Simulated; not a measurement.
CsAu: strain energy, fitted

CsAu, Pm-3m, a = 4.275 Å. The structure is a COD entry; whether it is the stable form wasn't checked. The program: r2SCAN, PAW, 500 eV, Γ-centred 6×6×6 mesh on 2 atoms, Gaussian smearing 0.02 eV; no spin polarisation. Series: biaxial strain in the a-b plane, c and atoms relaxed; x is the strain in per cent. y is the free energy over the unstrained cell, V0 = 39.061 Å³/atom.

| x (%) | y (meV/atom) |
| --- | --- |
| -3.0 | ? |
| -2.0 | 2.33 |
| -1.0 | 0.59 |
| 0.0 | 0.00 |
| 1.0 | 0.56 |
| 2.0 | 2.26 |
| 3.0 | 5.09 |

**Question.** Fit y = c2 x² + c3 x³ to the other rows, turn c2 into a modulus, and predict the missing energy.

**Answer.** Least squares on the rows shown. y = 0.5752 x² − 0.003427 x³. In eV per unit strain² c2 is 5.752; M is the biaxial modulus (E = M V0 ε²): 5.752 × 160.2 / (39.061) = 24 GPa. At x = -3.0 the fit asked for gives 5.27 meV/atom. The run gave 5.26 meV/atom, so the fit is 0.01 meV/atom too high, within twice the rms miss on the fitted rows (0.010 meV/atom).

Spin–orbit coupling is left out, which can shift energies with elements as heavy as these.

Run times: 14 of the runs behind this (inputs of 2 atoms) took 4.2 to 18 s of wall time each (median 10 s), on one thread of Intel Xeon Platinum 8488C (Sapphire Rapids). Among them: r2SCAN single point, 4.2 s; r2SCAN cell relaxation (6 runs), 17 to 18 s each. Each time covers all that its run computed. The hosts were shared, and the program was a development build.
